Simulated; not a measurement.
Crystal: MnS.

```xyz
2
Lattice="0.0000 2.4735 2.4735 2.4735 0.0000 2.4735 2.4735 2.4735 0.0000" Properties=species:S:1:pos:R:3 pbc="T T T"
Mn    0.0000    0.0000    0.0000
S     3.7102    3.7102    3.7102
```

The cell is a database's computed one.

Program: an electronic-structure code. Alike in all runs: potentials or basis all-electron LAPW, scalar-relativistic; cell as given; k mesh 9 × 9 × 9; cutoff (eV) 344; smearing fermi-dirac 0.05 eV; basis error allowed 0.001 eV/atom.

Order these runs on this cell by their pressure, lowest first.
A. level PBEsol; spin off
B. level r2SCAN; spin collinear, ferromagnetic start
C. level LDA; spin collinear, ferromagnetic start
D. level PBEsol+U; spin collinear, ferromagnetic start; U Mn d U = 4 eV

C (-6.9 GPa), A (-3.1 GPa), B (33.9 GPa), D (48.7 GPa).

Caveats: the pressure on the cell as given is tens of GPa (some runs); a cell with one magnetic atom can't hold antiferromagnetic order, which such compounds often take (some runs); the magnetic state may not be the lowest (some runs); U is the effective U less J, on atomic orbitals that reach past the spheres (some runs); the moment fell far below its start of 4 μB, so a state of higher moment may lie lower in energy (some runs).

Not every run made on this cell is shown here.

Timing: 4 timed runs behind this (inputs of 2 atoms) took 7.8 to 28 s of wall time each, on 2 threads of various AMD EPYC and Arm Neoverse processors. Among them: PBEsol single point, 7.8 s; r2SCAN band structure, 12 s; LDA band structure, 28 s. Each time covers all that its run computed. The hosts were shared, so the times are rough. The program was a development build.
